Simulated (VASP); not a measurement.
# AlP (F-43m) in VASP: further runs, part 3 of 3

VASP 6.6.1.

### 6 G0W0 quasiparticle levels, PBE

POSCAR

```
AlP
1.0
    0.0000000000      2.7255000000      2.7255000000
    2.7255000000      0.0000000000      2.7255000000
    2.7255000000      2.7255000000      0.0000000000
P Al
1 1
Direct
    0.7500000000      0.7500000000      0.7500000000
    0.0000000000      0.0000000000      0.0000000000
```

INCAR.step1

```
ALGO = Normal
EDIFF = 1E-8
ENCUT = 450
GGA = PE
ISMEAR = 0
LASPH = True
LCHARG = False
LREAL = False
LWAVE = True
NELM = 100
PREC = Accurate
SIGMA = 0.01
```

INCAR.step2

```
ALGO = Exact
EDIFF = 1E-8
ENCUT = 450
GGA = PE
ISMEAR = 0
ISTART = 1
LASPH = True
LCHARG = False
LOPTICS = True
LREAL = False
LWAVE = True
NBANDS = 246
NELM = 1
PREC = Accurate
SIGMA = 0.01
```

INCAR.step3

```
ALGO = EVGW0
EDIFF = 1E-8
ENCUT = 450
ENCUTGW = 260
GGA = PE
ISMEAR = 0
ISTART = 1
LASPH = True
LCHARG = False
LREAL = False
LWAVE = False
NBANDS = 246
NBANDSGW = 12
NELMGW = 1
NOMEGA = 48
PREC = Accurate
PRECFOCK = Fast
SIGMA = 0.01
```

KPOINTS

```
k-points
0
Gamma
  5 5 5
```

Potentials or basis: VASP PAW PBE potentials, release 64 (P_GW, Al_GW).

On the command line:

```sh
> cat potpaw_PBE.64/P_GW/POTCAR potpaw_PBE.64/Al_GW/POTCAR > POTCAR
> cp INCAR.step1 INCAR
> mpirun -np 1 vasp_std > vasp.out
> cp INCAR.step2 INCAR
> mpirun -np 1 vasp_std > vasp.out
> cp INCAR.step3 INCAR
> mpirun -np 1 vasp_std > vasp.out
```

OUTCAR:

```text
EDIFF = 1E-8
   ENCUT = 450
   ENCUTGW = 260
   GGA = PE
   ISMEAR = 0
   ISTART = 1
   LASPH = True
   LREAL = False
   NELMGW = 1
   PREC = Accurate
   PRECFOCK = Fast

 Found     10 irreducible k-points:

 Following reciprocal coordinates:
            Coordinates               Weight
  0.000000  0.000000  0.000000      1.000000
  0.200000  0.000000  0.000000      8.000000
  0.400000  0.000000  0.000000      8.000000
  0.200000  0.200000  0.000000      6.000000
  0.400000  0.200000  0.000000     24.000000
 -0.400000  0.200000  0.000000     24.000000
   k-points           NKPTS =     10   k-points in BZ     NKDIM =    125   number of bands    NBANDS=    246
   number of dos      NEDOS =    301   number of ions     NIONS =      2
   total plane-waves  NPLWV =  21952
   dimension x,y,z NGX =    28 NGY =   28 NGZ =   28
   dimension x,y,z NGXF=    56 NGYF=   56 NGZF=   56
   ions per type =               1   1
   NGX,Y,Z   is equivalent  to a cutoff of  12.08, 12.08, 12.08 a.u.
   NGXF,Y,Z  is equivalent  to a cutoff of  24.15, 24.15, 24.15 a.u.
 SYSTEM =  unknown system
   PREC   = accura    normal or accurate (medium, high low for compatibility)
   ISTART =      1    job   : 0-new  1-cont  2-samecut
   ICHARG =      0    charge: 1-file 2-atom 10-const
   ISPIN  =      1    spin polarized calculation?
   LNONCOLLINEAR =      F non collinear calculations
   LSORBIT =      F    spin-orbit coupling
   LASPH  =      T    aspherical Exc in radial PAW
   ENCUT  =  450.0 eV  33.07 Ry    5.75 a.u.   6.67  6.67  6.67*2*pi/ulx,y,z
   NELM   =     60;   NELMIN=  2; NELMDL=  0     # of ELM steps
   EDIFF  = 0.1E-07   stopping-criterion for ELM
   LREAL  =      F    real-space projection
   EDIFFG = 0.1E-06   stopping-criterion for IOM
   NSW    =      0    number of steps for IOM
   IBRION =     -1    ionic relax: 0-MD 1-quasi-New 2-CG
   NFREE  =      0    steps in history (QN), initial steepest desc. (CG)
   ISIF   =      0    stress and relaxation
   ISYM   =      3    0-nonsym 1-usesym 2-fastsym
   POTIM  = 0.5000    time-step for ionic-motion
   TEBEG  =    0.0;   TEEND  =   0.0 temperature during run
   PSTRESS=    0.0 pullay stress
   NELECT =       8.0000    total number of electrons
   NUPDOWN=      -1.0000    fix difference up-down
   EMIN   =  10.00;   EMAX   =-10.00  energy-range for DOS
   EFERMI =   0.00;   METHOD = LEGACY
   ISMEAR =     0;   SIGMA  =   0.01  broadening in eV -4-tet -1-fermi 0-gaus
   EFERMI_NEDOS =   21; number of points for ismear=-14 and -15
   IALGO  =     38    algorithm
   IMIX   =      4    mixing-type and parameters
     AMIX     =   0.40;   BMIX     =  1.00
     AMIX_MAG =   1.60;   BMIX_MAG =  1.00
  volume/ion in A,a.u.               =      20.25       136.63
  Fermi-wavevector in a.u.,A,eV,Ry     =   0.953488  1.801831 12.369596  0.909140
  Thomas-Fermi vector in A             =   2.082148
   LORBIT       =      0    0 simple, 1 ext, 2 COOP (PROOUT), +10 PAW based schemes
   GGA     = PE    functional components
   LHFCALC =     T    Hartree Fock is set to
   PRECFOCK=fast      Normal, Fast or Accurate (Low or Medium for compatibility)
   ENCUT4O =  -1.0   cutoff for four orbital integrals eV
   NKREDX  =     1    reduce k-point grid by
   NKREDY  =     1    reduce k-point grid by
   NKREDZ  =     1    reduce k-point grid by
   AEXX    =    1.0000 exact exchange contribution
   HFSCREEN=    0.0000 screening length (either q_TF or 0.3 A-1)
   HFSCREENC=   0.0000 screening length for correlation (either q_TF or 0.3 A-1)
   ENCUTFOCK=  -1.0 apply spherical cutoff to Coloumb kernel
   IVDW    =     0    specifies the selected vdW correction
   LEPSILON=     F    determine dielectric tensor
   LRPA    =     F    only Hartree local field effects (RPA)
   LRPAFORCE           =     F    calculate RPA forces
   ENCUTGW             = 260.0    cutoff for response function in eV
   ENCUTGWSOFT         = 208.0    soft cutoff for Coulomb kernel in GW response function in eV
   ENCUTLF             =  -1.0    cutoff for local field effects
   NELMGW              =     1    number of iterations in solving QP/BSE equation
   NELMHF              =     1    number of iterations in the inner HF iteration
   NKREDLFX            =     1    NKREDLFY  =   1   NKREDLFZ  =   1
 non-spin polarized calculation
 Gauss-broadening in eV      SIGMA  =   0.01
  energy-cutoff  :      450.00
  volume of cell :       40.49
 maximum number of plane-waves:       893
  NGX = 16; NGY = 16; NGZ = 16
   NGX = 13   NGY = 13   NGZ = 13
 maximum number of plane-waves:       392

 QP shifts <psi_nk| G(iteration)W_0 |psi_nk>: iteration 1
 for sc-GW calculations column KS-energies equals QP-energies in previous step
 and V_xc(KS)=  KS-energies - (<T + V_ion + V_H > + <T+V_H+V_ion>^1  + <V_x>^1)

 k-point   1 :       0.0000    0.0000    0.0000
  band No.  KS-energies  QP-energies   sigma(KS)   V_xc(KS)     V^pw_x(r,r')   Z            occupation Imag(sigma)

      1      -7.6183      -8.2842     -12.1006     -11.0822     -18.4341       0.6539       2.0000       1.1140
      2       3.9200       3.1262     -13.0216     -11.9730     -14.0417       0.7571       2.0000      -0.0174
      3       3.9200       3.1262     -13.0216     -11.9730     -14.0417       0.7571       2.0000      -0.0174
      4       3.9200       3.1262     -13.0216     -11.9730     -14.0417       0.7571       2.0000      -0.0174
      5       7.2601       7.4477      -9.9062     -10.1508      -5.5839       0.7672       0.0000      -0.1203
      6       8.4772       8.7453      -9.3186      -9.6721      -4.9030       0.7583       0.0000      -0.1212
      7       8.4772       8.7453      -9.3186      -9.6721      -4.9030       0.7583       0.0000      -0.1212
      8       8.4772       8.7453      -9.3186      -9.6721      -4.9030       0.7583       0.0000      -0.1212
      9      12.7309      13.0410      -9.5310      -9.9491      -4.1786       0.7418       0.0000      -0.2234
     10      12.7309      13.0410      -9.5310      -9.9491      -4.1786       0.7418       0.0000      -0.2234
     11      14.2424      14.1858      -7.8895      -7.8142      -2.3120       0.7514       0.0000      -0.3586
     12      16.2018      16.1465      -8.1251      -8.0511      -2.1150       0.7469       0.0000      -0.6074

 k-point   2 :       0.2000    0.0000    0.0000
  band No.  KS-energies  QP-energies   sigma(KS)   V_xc(KS)     V^pw_x(r,r')   Z            occupation Imag(sigma)

      1      -7.1842      -7.8516     -12.2094     -11.2037     -18.3784       0.6635       2.0000       1.0478
      2       1.5124       0.6965     -12.1284     -11.0208     -13.9326       0.7367       2.0000       0.0096
      3       3.5949       2.7946     -12.8585     -11.8000     -13.9718       0.7561       2.0000      -0.0168
      4       3.5949       2.7946     -12.8585     -11.8000     -13.9718       0.7561       2.0000      -0.0168
      5       7.4481       7.6653      -9.4687      -9.7517      -5.2326       0.7676       0.0000      -0.1157
      6       9.0083       9.2742      -9.4069      -9.7593      -4.8187       0.7547       0.0000      -0.1288
      7       9.0083       9.2742      -9.4069      -9.7593      -4.8187       0.7547       0.0000      -0.1288
      8      10.1161      10.2959     -10.1928     -10.4339      -5.2775       0.7455       0.0000      -0.1587
      9      12.0669      12.2962      -9.1593      -9.4663      -3.9403       0.7471       0.0000      -0.2169
     10      12.0669      12.2962      -9.1593      -9.4663      -3.9403       0.7471       0.0000      -0.2169
     11      14.5944      14.4702      -7.7834      -7.6188      -2.1017       0.7545       0.0000      -0.4228
     12      16.6537      16.6551      -8.3730      -8.3748      -2.3451       0.7514       0.0000      -0.5650
[... 36 lines left out ...]
      1      -6.1813      -6.8462     -12.5565     -11.5840     -18.3461       0.6837       2.0000       0.8895
      2      -0.3564      -1.1706     -11.7940     -10.6464     -14.5077       0.7094       2.0000       0.0800
      3       2.0558       1.2414     -12.0736     -10.9789     -13.6360       0.7440       2.0000      -0.0026
      4       2.5345       1.7012     -12.4069     -11.2891     -13.8992       0.7454       2.0000      -0.0086
      5       7.0344       7.1718      -8.8637      -9.0413      -4.8039       0.7734       0.0000      -0.1113
      6       8.9113       9.0955      -9.4433      -9.6862      -4.9056       0.7584       0.0000      -0.1306
      7      10.0827      10.3037      -9.6624      -9.9578      -4.7673       0.7480       0.0000      -0.1540
      8      10.6294      10.8794      -9.5922      -9.9278      -4.5478       0.7449       0.0000      -0.1718
      9      14.2412      14.3511      -9.8932     -10.0433      -3.8448       0.7322       0.0000      -0.4017
     10      15.0706      15.3101      -9.9422     -10.2670      -3.8734       0.7375       0.0000      -0.4556
     11      16.2619      16.3100      -8.8639      -8.9285      -2.7490       0.7460       0.0000      -0.5540
     12      17.8541      17.9884      -9.7878      -9.9713      -3.0088       0.7316       0.0000      -0.7819

 k-point   6 :      -0.4000    0.2000    0.0000
  band No.  KS-energies  QP-energies   sigma(KS)   V_xc(KS)     V^pw_x(r,r')   Z            occupation Imag(sigma)

      1      -5.6824      -6.3398     -12.8569     -11.9050     -18.4643       0.6906       2.0000       0.8091
      2      -1.2659      -2.0735     -11.3449     -10.1865     -14.4921       0.6972       2.0000       0.1416
      3       1.3293       0.5015     -11.8365     -10.7085     -13.7055       0.7339       2.0000       0.0119
      4       2.7666       1.9384     -12.5375     -11.4319     -13.9463       0.7491       2.0000      -0.0109
      5       7.2634       7.4268      -8.9041      -9.1157      -4.7644       0.7722       0.0000      -0.1130
      6       9.4011       9.5769      -9.7455      -9.9783      -5.0966       0.7549       0.0000      -0.1364
      7      10.0208      10.2571      -9.2854      -9.6010      -4.4013       0.7490       0.0000      -0.1553
      8      11.9901      12.1863     -10.0673     -10.3354      -4.5744       0.7319       0.0000      -0.2343
      9      13.5210      13.7235      -9.6230      -9.8982      -3.8800       0.7357       0.0000      -0.3283
     10      13.8087      13.9054      -9.1615      -9.2939      -3.1693       0.7300       0.0000      -0.3783
     11      16.5316      16.5159      -8.4851      -8.4643      -2.5301       0.7544       0.0000      -0.5572
     12      18.7700      18.9419     -10.3801     -10.6155      -3.4521       0.7298       0.0000      -0.8198

 [... further k-points ...]
```

The run converged, but some of its settings lie outside the range that counts as converged, so its numbers aren't taken as properties of the crystal.

Results:

```yaml
Band_gap_on_the_k_mesh_mean-field_level: 1.81 eV, indirect (least direct gap 3.34 eV)
Quasiparticle_gap: 2.66 eV
Least_direct_quasiparticle_gap: 4.32 eV
```

Caveat: bands, screening cutoff and mesh are small and nothing is extrapolated, so the quasiparticle values aren't converged; an odd mesh through Γ misses points on the zone boundary, where band edges often lie.
